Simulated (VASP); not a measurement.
SiO2: relaxation of cell and atoms with LDA

The system is SiO2.

```
Si O
1.0
     3.97557    2.29530    2.61654
    -3.97557    2.29530    2.61654
     0.00000   -4.59060    2.61654
Si O
3 6
Direct
  0.28433 0.50000 0.71567
  0.50000 0.71567 0.28433
  0.71567 0.28433 0.50000
  0.33352 0.66648 0.00000
  0.66648 0.00000 0.33352
  0.00000 0.33352 0.66648
  0.69051 0.50000 0.30949
  0.50000 0.30949 0.69051
  0.30949 0.69051 0.50000
```

The cell comes from a database or a generator and needn't be the stable form of this composition.

* Program: VASP 6.6.1
* Task: relaxation of cell and atoms
* Functional: LDA
* Potentials or basis: VASP PAW LDA potentials, release 64 (Si, O)
* Cutoff: 600 eV
* k mesh: 4 × 4 × 4
* Occupations: gaussian, width 0.02 eV
* Spin: no spin polarisation
* Ladder: gaps
* Further INCAR settings: ALGO = Fast; EDIFF = 1e-06; IBRION = 2; EDIFFG = -0.01; NSW = 40; ISIF = 3

The relaxed volume is 15.75 Å³/atom, the relaxed cell is a = 5.264 Å, b = 5.264 Å, c = 5.264 Å, α = 97.50°, β = 97.50°, γ = 97.50° and the space group after relaxing (to 0.05 Å) is R32 (No. 155). The energy gained by relaxing is 0.5 meV/atom. The ionic steps are 17. The pressure after relaxing is 0.0 GPa and the largest force after relaxing is 0.009 eV/Å. The band gap on the k mesh is 5.59 eV, direct.

Forces in eV/Å, atoms in the order of the input:
```
Si  -0.001 -0.002  0.000
Si  -0.001  0.002  0.000
Si   0.002  0.000  0.000
O   -0.009  0.000  0.000
O    0.005  0.008  0.000
O    0.005 -0.008  0.000
O   -0.003 -0.005  0.000
O   -0.003  0.005  0.000
O    0.006  0.000  0.000
```

The path:
```tsv
step	energy change (eV)	largest force (eV/Å)	pressure (GPa)	volume (Å³)
1	0.0000	0.0713	-1.19	143.26
2	0.0055	0.2602	1.78	140.82
3	-0.0039	0.0683	-0.06	142.29
4	-0.0039	0.0711	-0.02	142.27
5	-0.0041	0.0795	0.08	142.09
6	-0.0042	0.0480	0.04	142.15
7	-0.0043	0.0326	-0.07	142.11
8	-0.0043	0.0115	-0.04	142.12
9	-0.0044	0.0178	-0.02	142.05
10	-0.0044	0.0370	0.12	141.85
11	-0.0044	0.0330	0.10	141.89
12	-0.0045	0.0275	0.08	141.88
13	-0.0045	0.0155	0.06	141.86
14	-0.0045	0.0205	0.03	141.80
15	-0.0046	0.0161	0.01	141.79
16	-0.0046	0.0107	-0.02	141.79
17	-0.0046	0.0092	-0.01	141.78
```

Final structure:
```
CELL_PARAMETERS angstrom
3.95808 2.28520 2.61255
-3.95808 2.28520 2.61255
0.00000 -4.57040 2.61255
ATOMIC_POSITIONS crystal
Si 0.28423 0.50000 0.71577
Si 0.50000 0.71577 0.28423
Si 0.71577 0.28423 0.50000
O 0.33323 0.66677 0.00000
O 0.66677 0.00000 0.33323
O 0.00000 0.33323 0.66677
O 0.69136 0.50000 0.30864
O 0.50000 0.30864 0.69136
O 0.30864 0.69136 0.50000
```

Levels at points of the mesh, in eV from the valence-band top:
```tsv
k point	band 22	band 23	band 24	band 25	band 26	band 27
(0.00, 0.00, 0.00)	-0.36	-0.36	0.00	5.59	9.05	9.20
(0.50, 0.00, 0.00)	-0.80	-0.28	-0.04	7.20	7.68	8.77
(0.50, 0.50, 0.00)	-0.81	-0.45	-0.15	7.88	8.51	8.70
(0.50, 0.50, 0.50)	-1.00	-0.79	-0.79	8.56	8.96	9.39
```

It took 2.1 min on 4 MPI ranks on Intel(R) Xeon(R) Platinum 8488C (Sapphire Rapids), with other jobs on the host, peak memory 0.23 GiB a rank.

A hybrid or GW would open this gap; LDA tends to underestimate it.
